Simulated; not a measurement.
Runs of the program on KCaF3. It takes space group Pm-3m (No. 221, cubic). Conventional cell: a = 4.482 Å, b = 4.482 Å, c = 4.482 Å, α = 90.00°, β = 90.00°, γ = 90.00°. Ca (site symmetry m-3m) has 6 F at 2.24 Å as nearest neighbours. K (site symmetry m-3m) is surrounded by 12 F at 3.17 Å. Around F (site symmetry 4/mmm) lie 2 Ca at 2.24 Å. The cell comes from a database or a generator and needn't be the stable form of this composition.

```csv
level,gap on the mesh (eV),pressure (GPa),relaxed volume (Å³/atom)
PBE+D4,6.22,0.0,17.71
PBE,(a),0.0,17.96
PBE+D3(BJ)-ATM,6.26,0.0,17.56
PBE+D3(BJ),(b),0.0,(c)
```

Alike in all rows: task relaxation of cell and atoms; potentials or basis built-in PAW; no spin polarisation; cell relaxed; k mesh 6 × 6 × 6; cutoff (eV) 420; smearing fermi-dirac 0.05 eV.

Q: Fill in the values left out.

A: (a) 6.16; (b) 6.27; (c) 17.51.

Caveats: the plane-wave basis is chosen anew once the cell has moved, so the energies of steps on either side of that aren't comparable.

A k mesh can miss the band edges.

Run times: 4 timed runs behind this (inputs of 5 atoms) needed 4.1 to 7.8 s of wall time each, on 2 threads of Intel Xeon Platinum 8375C (Ice Lake). Among them: PBE cell relaxation, 4.1 s; PBE+D4 cell relaxation, 7.6 s. Each time covers all that its run computed. The hosts were shared with other jobs. The program was a development build.
